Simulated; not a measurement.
**K2ZnP2O7: Field gradients at the nuclei**

The cell is a COD entry whose atoms were relaxed with PBE, the cell held.

Space group P4_2/mnm (No. 136); a = 7.8580, c = 11.3220 Å.

| site | Wyckoff | site symmetry | x | y | z |
| --- | --- | --- | --- | --- | --- |
| K1 | 4f | m.2m | 0.8140 | 0.1860 | 0.5000 |
| K5 | 4g | m.2m | 0.8510 | 0.1490 | 0.0000 |
| Zn | 4d | -4.. | 0.5000 | 0.0000 | 0.2500 |
| P | 8j | ..m | 0.1378 | 0.1378 | 0.2847 |
| O21 | 8j | ..m | 0.1365 | 0.1365 | 0.1518 |
| O29 | 16k | 1 | 0.3054 | 0.0795 | 0.3443 |
| O45 | 4e | 2.mm | 0.0000 | 0.0000 | 0.3370 |

One atom of each set is listed.

Computed with an electronic-structure code: DFT, r2SCAN, plane waves and PAW, scalar-relativistic, 500 eV cutoff, Γ-centred 3×3×2 k-points, Fermi–Dirac smearing 0.02 eV.

C_Q = eQV_zz/h, which is 24.18 MHz for Q = 1 b and V_zz = 10²¹ V/m²; η = (V_xx − V_yy)/V_zz.

39K: I = 3/2, Q = 60.30 mb; ⁶⁷Zn: I = 5/2, Q = 122.0 mb; O-17: I = 5/2, Q = -25.58 mb. Q values from Pyykkö, Mol. Phys. 116, 1328 (2018).

```
site  atoms                                                         first shell  V_zz (10²¹ V/m²)     η  C_Q (MHz)
  K1      4                                                  8 O at 2.62–2.89 Å              1.90  0.68       2.77
  K5      4                                                  8 O at 2.79–2.83 Å             -1.44  0.76      -2.10
  Zn      4                                                       4 O at 1.97 Å              3.80  0.00       11.2
   P      8                                                  4 O at 1.51–1.64 Å              6.14  0.44          –
 O21      8              1 P at 1.51 Å; also 3 K at 2.62–2.83 Å, 2 Zn at 3.25 Å              8.31  0.05      -5.14
 O29     16  1 P at 1.55 Å, 1 Zn at 1.97 Å, angle 121°; also 2 K at 2.79–2.89 Å              9.53  0.40      -5.90
 O45      4                       2 P at 1.64 Å, angle 138°; also 2 K at 2.77 Å             13.45  0.41      -8.32
```

An axis of threefold or higher order runs through Zn, so V_zz lies along it and η is zero. At O21 V_zz points along its bond to P (within 1°). At O29 V_zz points along the shorter of its two bonds, to P (within 11°). At O45 V_zz runs parallel to the line that joins its two neighbours (within 1°).

P has no stable isotope with a ground-state quadrupole moment in the table, so no C_Q is given.

The largest force is 0.7 eV/Å, so the atoms aren't at the calculated equilibrium and relaxing them would move these values. With these PAW files V_zz is typically within 2 to 3 % of all-electron values, but misses above 10 % occur on Zn. The database entry as given showed forces above 3 eV/Å or a pressure above 30 GPa, though relaxing it moves no atom far.

The run took 3.3 min of wall time (3.3 min of CPU time) and 2.7 GiB at its peak, on 1 thread of Intel Xeon Platinum 8259CL CPU @ 2.50GHz (Skylake/Cascade Lake) (x86_64; 16 cores open to the job, memory cap 3.0 GiB, no GPU), a shared host with a load of 0.5 a core.
